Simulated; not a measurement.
# CaNi2Ge2 (I4/mmm): reference runs

Aim: a first look at CaNi2Ge2 with PBE, on the cell as given and on a disturbed one.

All numbers are computed with an electronic-structure code; they aren't measurements. Logs are shortened: lines on timing, memory, paths and dates and some standing lists are left out, and cuts for length are marked.

## Step 1: The crystal as given

It takes space group I4/mmm (No. 139, tetragonal). Conventional cell: a = 4.053 Å, b = 4.053 Å, c = 9.977 Å, α = 90.00°, β = 90.00°, γ = 90.00°. Ge (site symmetry 4mm) has 4 Ni at 2.34 Å and 1 Ge at 2.63 Å as nearest neighbours. Ni (site symmetry -4m2) is surrounded by 4 Ge at 2.34 Å. Around Ca (site symmetry 4/mmm) lie 8 Ge at 3.15 Å and 8 Ni at 3.21 Å.

The cell comes from a database or a generator and needn't be the stable form of this composition.

## Step 2: Single point, PBE, collinear spin, ferromagnetic start

The input, input.yaml:

```yaml
crystal:
  lattice:
    - [-2.0264353521, 2.0264353521, 4.9885328284]
    - [2.0264353521, -2.0264353521, 4.9885328284]
    - [2.0264353521, 2.0264353521, -4.9885328284]
  atoms:
    - { symbol: Ge, position: [0.6320219, 0.6320219, 0.0] }
    - { symbol: Ge, position: [0.3679781, 0.3679781, 0.0] }
    - { symbol: Ni, position: [0.25, 0.75, 0.5], spin: 1.0 }
    - { symbol: Ni, position: [0.75, 0.25, 0.5], spin: 1.0 }
    - { symbol: Ca, position: [0.0, 0.0, 0.0] }
hamiltonian:
  xc: pbe
  pseudopotentials: { kind: paw }
magnetization:
  spin_polarized: true
kpoints:
  mp_grid: { grid: [9, 9, 9] }
scf:
  occupations: { method: fermi_dirac, width: 0.05 }
output:
  forces: true
  stress: true
  eigenvalues: true
```

Potentials or basis: built-in PAW.

Launch:

```sh
dft run input.yaml --threads 2 --pin off --max-ram 5120MiB --backend cpu --events-out ev --progress --plain --runs-dir out
```

The log of the run:

```text
Warning: RAYON_NUM_THREADS=2 ignored (pool sized by the plan → 2); use --threads N
basis.fft_grid_basis auto: the FFT boxes are laid along the combinations [[1, 0, 1], [0, 1, 1], [0, 0, 1]] of the cell's own vectors, 4.053, 4.053 and 5.753 Å long. The dense box has 30×30×40 points. Along the cell's own vectors, as sized, it would have 40×40×40, 1.78 times as many. Of the 16 symmetry operations that the crystal satisfies within crystal.symmetry.tolerance (time reversal apart; of a slab, those that keep its plane) the dense box along the cell's own vectors carries 16, and the one as laid loses 12 of those. basis.fft_grid_basis: typed keeps the cell's own vectors: state it where this run's energies or levels are differenced outside the engine with another run's, or held beside a run that keeps those vectors.
Engine: dft, aarch64-unknown-linux-gnu
Pseudopotentials: kind: paw
Pseudopotential: Ge, paw, valence charge 14, recommended cutoff 420 eV (normal), Ge.paw
Pseudopotential: Ni, paw, valence charge 18, recommended cutoff 420 eV (normal), Ni.paw
Pseudopotential: Ca, paw, valence charge 10, recommended cutoff 420 eV (normal), Ca.paw
Functional definition: PBE
  parameter kappa = 0.804
  parameter beta = 0.06672455060314922
  exchange = pbe_x(kappa = kappa, mu = beta*pi^2/3)
  correlation = pbe_c(beta = beta)
Crystal: 5 atoms, lattice volume = 81.940 Å³
Basis set: ecut = 420 eV, 1621 PW (Γ), FFT grids on a1+a3, a2+a3, a3, exchange–correlation on 60×60×80 points (8 copies of the dense FFT grid, shifted against one another)
Bands: 46, of which v1, the nominal top of the filled ones, is band 37 counted from 1 (36 counted from 0)
Symmetry: 16 space group operations
Space group: I4/mmm (ITA 139), of the structure as read, at distance tolerance 4.3e-5 Å
Magnetic group: BNS 139.531 (UNI 1191), of the structure as read, at distance tolerance 4.3e-5 Å
k-points: 75 of 729
Non-local potential: Ge, projectors of the file, l = 0: 2, l = 1: 2, l = 2: 3, l = 3: 1
Non-local potential: Ni, projectors of the file, l = 0: 3, l = 1: 2, l = 2: 3, l = 3: 1
Non-local potential: Ca, projectors of the file, l = 0: 3, l = 1: 2, l = 2: 2
PAW form: soft (Blöchl's): semilocal exchange-correlation on the pseudo side does not see the compensation charge
PAW one-centre angular grid: Ge, 590 points (default); XC on 64 Gauss nodes
PAW one-centre angular grid: Ni, 590 points (default); XC on 64 Gauss nodes
PAW one-centre angular grid: Ca, 110 points (default); XC on 64 Gauss nodes
Initial density: superposition of atomic densities (chi_scale 0.1, normalization cell, long waves kept (reshape's long-wave potential 0.00 eV rms))
Starting moments: Σ|m| = 2 μB on 2 of 5 sites
Initial wavefunctions: pseudopotential atomic-orbital guess
Functional: x = pbe(κ = 0.804, μ = 0.2195149727645171), c = pbe(β = 0.06672455060314922)
SCF iter   1: F=—  HF=-22088.896732 eV  |F-HF|=—  |Δ(HF+E_count)|=         —  Δρ=7.42e-2 (↑7.42e-2 ↓3.91e-2)  dr2=8.71e0  dr2_m=4.49e-1  M=1.240 μB ∫|m|=1.353 μB  β_m=0.30  ethr=3.10e-3  ⟨swp⟩=7.5  Hψ=28367  notcnv=0  defer=16
[... 21 lines left out ...]
SCF converged after 16 iterations
Magnetization: 0.0000 μB (37.0000 up, 37.0000 down)
Absolute magnetization: 0.0000 μB (∫|ρ↑−ρ↓|, with the PAW one-centre terms)
Spin contamination: 0.0000 ħ² per cell (⟨S²⟩ above its minimum at these occupations)
Per-site moments (μB) at R_I (Å): [(1.2969305225351062e-8, 0.9666897129876555), (1.296930523141751e-8, 0.9666897129876555), (2.1339934794648426e-7, 0.9666897129876555), (2.133993479099104e-7, 0.9666897129876555), (8.642454364796493e-9, 1.3010352690481124)]
Free energy (F): -22088.984109 eV
Harris-Foulkes:  -22088.984109 eV  (|F-HF|=4.30e-9)
Internal energy: -22088.958564 eV  (E = F + TS)
E sigma→0 (E₀):  -22088.971337 eV
Entropy (-TS):   -0.025545 eV (-5.109 meV/atom)
Fermi energy:    12.538495 eV
--- Per-component energies (eV) ---
  E_band       = -1037.942176
  E_kinetic    = 1073.601334
  E_local      = -14446.477611  (includes V_loc(G=0)·N_el)
  E_nonlocal   = 2177.779708
  E_hartree    = 6216.512265
  E_xc         = -460.597278
  E_vxc        = -522.720231  (∫ρ·V_xc dr)
  E_paw        = -8164.124286  (= ΣΔE_a)
  E_vpaw       = -1753.159158  (= ΣTr[D̂ρ^β])
  E_aug_tail   = 0.001538  (compensation charges beyond the density's cutoff)
  E_ewald      = -8485.654234
  E_smearing   = -0.025545  (= −TS)
  E_closure    = 0.000000  (closes the sum)
  Σ components = -22088.984109   (vs F -22088.984109, Δ=0.00e0)
--- Forces (eV/Å), atoms counted from 1 ---
  atom   1  Ge    -0.00000000     0.00000000    -0.20960032
  atom   2  Ge     0.00000000    -0.00000000     0.20960032
  atom   3  Ni    -0.00000000     0.00000000    -0.00000000
  atom   4  Ni     0.00000000     0.00000000     0.00000000
  atom   5  Ca     0.00000000    -0.00000000    -0.00000000
  max |Σ_I F_I| component: 1.65e-17 eV/Å
--- Stress (GPa, compression-positive) ---
        3.170537      -0.000000       0.000000
       -0.000000       3.170537      -0.000000
        0.000000      -0.000000       2.640959
  P = ⅓ Tr σ = 2.9940 GPa (29.940 kbar)
--- Band table (eV; the first three rows and the last of 150) ---
  k-point 0 ↑: bands = ["-90.6250", "-90.6218", "-51.0636", "-51.0636", "-51.0417", "-51.0417", "-51.0035", "-50.9994", "-28.0227", "-11.7145", "-11.6682", "-11.6682", "-11.6241", "-11.6241", "-11.6156", "-11.6137", "-11.5966", "-11.5870", "-11.5816", "-9.0706", "-9.0706", "-9.0422", "1.2978", "5.0601", "7.4328", "9.3981", "9.3981", "9.7980", "9.8917", "10.4513", "10.4513", "10.9649", "11.2146", "11.2946", "11.7074", "11.7074", "11.7113", "13.5800", "14.6655", "14.6655", "16.4662", "16.6230", "16.7097", "16.7442", "17.6398", "18.1421"]
  k-point 1 ↑: bands = ["-90.6248", "-90.6220", "-51.0639", "-51.0608", "-51.0445", "-51.0414", "-51.0033", "-50.9996", "-28.0219", "-11.7146", "-11.6692", "-11.6686", "-11.6248", "-11.6235", "-11.6150", "-11.6125", "-11.5970", "-11.5862", "-11.5822", "-9.0798", "-9.0772", "-9.0407", "1.4885", "5.0266", "7.5804", "9.1520", "9.4315", "9.8851", "9.9124", "10.0490", "10.5808", "10.9311", "11.1329", "11.1688", "11.2678", "11.5717", "12.0719", "12.9936", "13.8105", "15.5120", "16.5530", "16.7359", "17.3456", "17.5212", "18.2340", "18.2413"]
  k-point 2 ↑: bands = ["-90.6243", "-90.6225", "-51.0645", "-51.0537", "-51.0517", "-51.0409", "-51.0026", "-51.0002", "-28.0198", "-11.7146", "-11.6726", "-11.6698", "-11.6266", "-11.6218", "-11.6134", "-11.6097", "-11.5973", "-11.5863", "-11.5821", "-9.1005", "-9.0938", "-9.0363", "2.0027", "4.9605", "7.7572", "8.8673", "9.0661", "9.5190", "9.9855", "10.0270", "10.8254", "10.8531", "10.9580", "11.0122", "11.1113", "11.2519", "12.1433", "12.3167", "13.0460", "16.6545", "16.7228", "16.8910", "17.5115", "17.6566", "18.0028", "18.1783"]
  k-point 74 ↓: bands = ["-90.6249", "-90.6219", "-51.0629", "-51.0629", "-51.0423", "-51.0423", "-51.0034", "-50.9995", "-28.0222", "-11.7186", "-11.6760", "-11.6756", "-11.6200", "-11.6166", "-11.6162", "-11.6086", "-11.5900", "-11.5888", "-11.5810", "-9.0804", "-9.0698", "-9.0525", "2.5697", "2.8335", "8.2644", "9.4730", "9.5284", "9.8121", "9.8559", "10.0714", "10.0924", "10.7028", "11.1710", "11.3829", "11.3969", "12.0634", "13.8777", "14.1910", "14.9389", "15.8456", "15.9321", "15.9908", "16.4653", "16.8113", "17.5692", "17.7076"]
```

It took 34 s on 2 threads of Arm Neoverse V1, shared host; peak memory 0.67 GiB.

What came out:

```
Free energy            : -22088.9841 eV
Pressure               : 3.0 GPa
Largest force          : 0.210 eV/Å
Band gap on the k mesh : none (metal or under the smearing width)
Net moment             : 0.00 μB per cell
Absolute moment        : 0.00 μB per cell
```

Forces on the atoms (eV/Å):
```
Ge   0.000  0.000 -0.210
Ge   0.000  0.000  0.210
Ni   0.000  0.000  0.000
Ni   0.000  0.000  0.000
Ca   0.000  0.000  0.000
```

Levels at points of the mesh, in eV from the Fermi level:
Spin up:
```
           k point  band 34  band 35  band 36  band 37  band 38  band 39  band 40  band 41
(0.00, 0.00, 0.00)    -1.24    -0.83    -0.83    -0.83     1.04     2.13     2.13     3.93
```
Spin down:
```tsv
k point	band 35	band 36	band 37	band 38	band 39	band 40
(0.00, 0.00, 0.00)	-0.83	-0.83	-0.83	1.04	2.13	2.13
```

Caveat: the starting moments weren't kept.

## Step 3: Single point, PBE, collinear spin, ferromagnetic start (atoms moved at random, drawn with an rms of 0.05 Å)

The input, input.yaml:

```yaml
crystal:
  lattice:
    - [-2.0264353521, 2.0264353521, 4.9885328284]
    - [2.0264353521, -2.0264353521, 4.9885328284]
    - [2.0264353521, 2.0264353521, -4.9885328284]
  atoms:
    - { symbol: Ge, position: [0.633775, 0.645787, 0.019638] }
    - { symbol: Ge, position: [0.362609, 0.368277, -0.009519] }
    - { symbol: Ni, position: [0.246734, 0.753605, 0.50128], spin: 1.0 }
    - { symbol: Ni, position: [0.752828, 0.249937, 0.497173], spin: 1.0 }
    - { symbol: Ca, position: [0.014351, 0.004214, 0.018337] }
hamiltonian:
  xc: pbe
  pseudopotentials: { kind: paw }
magnetization:
  spin_polarized: true
kpoints:
  mp_grid: { grid: [9, 9, 9] }
scf:
  occupations: { method: fermi_dirac, width: 0.05 }
output:
  forces: true
  stress: true
  eigenvalues: true
```

Potentials or basis: built-in PAW.

Launch:

```sh
dft run input.yaml --threads 2 --pin off --max-ram 5120MiB --backend cpu --events-out ev --progress --plain --runs-dir out
```

The log of the run:

```text
Warning: RAYON_NUM_THREADS=2 ignored (pool sized by the plan → 2); use --threads N
basis.fft_grid_basis auto: the FFT boxes are laid along the combinations [[1, 0, 1], [0, 1, 1], [0, 0, 1]] of the cell's own vectors, 4.053, 4.053 and 5.753 Å long. The dense box has 30×30×40 points. Along the cell's own vectors, as sized, it would have 40×40×40, 1.78 times as many. basis.fft_grid_basis: typed keeps the cell's own vectors: state it where this run's energies or levels are differenced outside the engine with another run's, or held beside a run that keeps those vectors.
[... 8 set-up lines as earlier in the session ...]
[... 74 lines left out ...]
  atom   5  Ca     0.02978802    -0.27826593     0.03147313
  max |Σ_I F_I| component: 8.20e-6 eV/Å
--- Stress (GPa, compression-positive) ---
        2.435042      -0.030054       1.269558
       -0.030054       2.995647       0.785239
        1.269558       0.785239       2.810513
  P = ⅓ Tr σ = 2.7471 GPa (27.471 kbar)
--- Band table (eV; the first three rows and the last of 730) ---
  k-point 0 ↑: bands = ["-90.6193", "-90.6147", "-51.0681", "-51.0559", "-51.0435", "-51.0336", "-50.9919", "-50.9790", "-28.0082", "-11.7368", "-11.6854", "-11.6830", "-11.6332", "-11.6312", "-11.6277", "-11.6238", "-11.6102", "-11.5947", "-11.5904", "-9.0610", "-9.0574", "-9.0291", "1.2878", "5.0941", "7.3808", "9.3847", "9.4175", "9.8149", "9.9268", "10.4832", "10.4942", "10.9672", "11.2313", "11.2616", "11.7208", "11.7440", "11.7506", "13.5425", "14.5618", "14.5983", "16.4793", "16.6148", "16.7137", "16.7641", "17.6254", "18.1738"]
  k-point 1 ↑: bands = ["-90.6191", "-90.6148", "-51.0665", "-51.0562", "-51.0448", "-51.0334", "-50.9919", "-50.9791", "-28.0074", "-11.7368", "-11.6861", "-11.6837", "-11.6333", "-11.6311", "-11.6272", "-11.6227", "-11.6107", "-11.5954", "-11.5895", "-9.0698", "-9.0646", "-9.0276", "1.4764", "5.0613", "7.5287", "9.1543", "9.4314", "9.8979", "9.9424", "10.1009", "10.6167", "10.9355", "11.1403", "11.1998", "11.2291", "11.6150", "12.0913", "12.9438", "13.7496", "15.4440", "16.5797", "16.7293", "17.3530", "17.5123", "18.1981", "18.2757"]
  k-point 2 ↑: bands = ["-90.6189", "-90.6150", "-51.0642", "-51.0571", "-51.0466", "-51.0328", "-50.9921", "-50.9794", "-28.0053", "-11.7368", "-11.6885", "-11.6853", "-11.6345", "-11.6299", "-11.6255", "-11.6200", "-11.6112", "-11.5977", "-11.5871", "-9.0902", "-9.0818", "-9.0232", "1.9825", "4.9966", "7.7182", "8.8579", "9.1109", "9.5197", "10.0182", "10.0397", "10.8272", "10.8875", "10.9639", "11.0420", "11.0788", "11.2859", "12.1594", "12.2745", "13.0092", "16.6480", "16.6628", "16.9156", "17.4833", "17.7013", "18.0107", "18.2395"]
  k-point 364 ↓: bands = ["-90.6187", "-90.6152", "-51.0681", "-51.0505", "-51.0447", "-51.0381", "-50.9920", "-50.9790", "-28.0041", "-11.7373", "-11.6899", "-11.6886", "-11.6325", "-11.6304", "-11.6246", "-11.6181", "-11.6103", "-11.5998", "-11.5851", "-9.1135", "-9.0788", "-9.0218", "2.4471", "4.5998", "7.9363", "8.4888", "8.9652", "9.6724", "10.0365", "10.1340", "10.5048", "10.6559", "10.8259", "10.8924", "11.0728", "11.4943", "12.1463", "12.4775", "13.2421", "15.6898", "16.7730", "17.1136", "17.2945", "17.5335", "17.9977", "18.5425"]
```

Run time: 5.3 min. Hardware: 2 threads of Arm Neoverse V1, shared host; peak memory 1.8 GiB.

What came out:

```
Free energy            : -22088.9436 eV
Pressure               : 2.7 GPa
Largest force          : 0.634 eV/Å
Band gap on the k mesh : none (metal or under the smearing width)
Net moment             : 0.00 μB per cell
Absolute moment        : 0.00 μB per cell
```

Forces on the atoms (eV/Å):
```
Ge  -0.618 -0.134  0.052
Ge   0.241  0.415  0.027
Ni  -0.163  0.213  0.029
Ni   0.511 -0.216 -0.139
Ca   0.030 -0.278  0.031
```

Stress tensor (GPa, compression positive):
```
 2.44 -0.03  1.27
-0.03  3.00  0.79
 1.27  0.79  2.81
```

Levels at points of the mesh, in eV from the Fermi level:
Spin up:
```csv
k point,band 34,band 35,band 36,band 37,band 38,band 39,band 40,band 41
"(0.00, 0.00, 0.00)",-1.26,-0.80,-0.78,-0.77,1.02,2.04,2.07,3.95
```
Spin down:
| k point | band 35 | band 36 | band 37 | band 38 | band 39 | band 40 |
| --- | --- | --- | --- | --- | --- | --- |
| (0.00, 0.00, 0.00) | -0.80 | -0.78 | -0.77 | 1.02 | 2.04 | 2.07 |

Caveat: the starting moments weren't kept.
